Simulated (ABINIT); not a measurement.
Runs of ABINIT 10.8.3 (patched build) on WC. The structure is cubic, space group Fm-3m (No. 225). The conventional cell has a = 4.385 Å, b = 4.385 Å, c = 4.385 Å, α = 90.00°, β = 90.00°, γ = 90.00°. Around W (site symmetry m-3m) lie 6 C at 2.19 Å. Around C (site symmetry m-3m) lie 6 W at 2.19 Å. Measurements of this composition are mostly on another form, of space group No. 187.

```csv
task,level,potentials or basis,cell,cutoff (eV),fine-grid cutoff,gap on the mesh (eV),pressure (GPa),V0 of scaled cells (Å³/atom),B0 (GPa)
equation of state,PBEsol,PseudoDojo NC SR PBEsol v0.4.1 standard,as given,1116,-,-,-,10.27,389
single point,PBEsol,PseudoDojo NC SR PBEsol v0.4.1 standard,"atoms moved at random, drawn with an rms of 0.05 Å",1116,-,none,-7.9,-,-
single point,PBEsol,PseudoDojo NC SR PBEsol v0.4.1 standard,as given,1116,-,none,-9.9,-,-
band structure,PBEsol,PseudoDojo NC SR PBEsol v0.4.1 standard,as given,1116,-,none,-9.9,-,-
equation of state,LDA,JTH PAW LDA v2.0,as given,517,1034.03 eV,-,-,(a),405
```

Alike in all rows: no spin polarisation; k mesh 10 × 10 × 10; smearing fermi-dirac 0.05 eV.

Task: Estimate the missing entries.

Result: (a) 10.09.

Caveats: pressures at fixed basis lie under the slope of the energies (some runs); spin-orbit coupling is left out, which moves the levels of the heavy elements (some runs).

A k mesh can miss the band edges, and the runs leave out spin-orbit coupling on W.

A gap of «none» marks a metal or a gap under the smearing width.

Runs at the PBE level aren't shown here.

Wall-clock times with 2 atoms in the input: LDA equation of state, 57 s; PBEsol band structure, 77 s; PBEsol equation of state, 3.2 min; PBEsol single point (2 runs), 35 s to 6 min each. They ran on one thread of Arm Neoverse V2. Launch command: `abinit run.abi > log 2>&1`. Each time covers all that its run computed. The hosts were shared, so the times are rough.
